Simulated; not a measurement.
# A short bond in HfS

```
CELL_PARAMETERS angstrom
3.38520 0.00000 0.00000
-1.69260 2.93167 0.00000
0.00000 0.00000 3.42924
ATOMIC_POSITIONS crystal
Hf 0.00000 0.00000 0.00000
S 0.66667 0.33333 0.50000
```

The cell is Materials Project entry mp-1206743, used as a structure alone.

Its shortest bond, of 2.600 Å between atom 1 (Hf) and the nearest image of atom 2 (S), is scaled by moving both atoms along it, with the cell held. The force apart is half the difference of the two atoms' forces along the bond; it holds the pull and push of their other neighbours too.

Level of theory: DFT with PBE, scalar-relativistic, in the program; a Γ-centred 10×10×9 k mesh, Fermi–Dirac smearing of 0.05 eV, no spin polarisation. LAPW: all electrons, basis error target 1 meV/atom; PAW: frozen-core files, cutoff 420 eV.

Energies are extrapolated to zero smearing and count from the unscaled cell; pressure is positive in compression; gaps take the mesh and a band path. No temperature or zero-point motion is included.

Spin–orbit coupling is left out, which matters for the heavy atoms.

```tsv
bond (Å)	force apart (eV/Å)	P LAPW (GPa)	ΔE LAPW (eV/atom)	P PAW − LAPW (GPa)	ΔE PAW − LAPW (meV/atom)	force PAW − LAPW (eV/Å)
2.600	0.00	2.27	0.000	-0.06	0.0	0.000
2.444	1.65	4.03	0.062	-0.07	-0.1	-0.002
2.288	3.99	?	0.275	-0.06	-0.4	-0.002
1.976	13.74	?	1.538	0.07	1.1	0.036
```

Give the missing entry: row "1.976", column "P LAPW (GPa)".

38.5.

What belongs in the row "2.288", column "P LAPW (GPa)"?

9.76.

How do the Löwdin populations by LAPW change from the unscaled cell to the last row, on the two atoms of the bond?

Hf1 5d 3.28 → 3.47, S2 3s 1.58 → 1.55, S2 3p 4.48 → 4.34 electrons an atom. These are projections on the shells that the free atoms fill; 0.15 e a cell lies outside them at the start and 0.17 e at the end.

Cost: 8 timed runs behind this (inputs of 2 atoms) needed 5.7 s to 3.1 min of wall time each (median 19 s), on one thread of Intel Xeon Platinum 8488C (Sapphire Rapids). Launch command: `dft run input.yaml --threads 1 --pin off --max-ram 2048MiB --backend cpu --events-out ev --progress --plain --runs-dir out`. The hosts were shared, so the times are rough. The program was a development build.
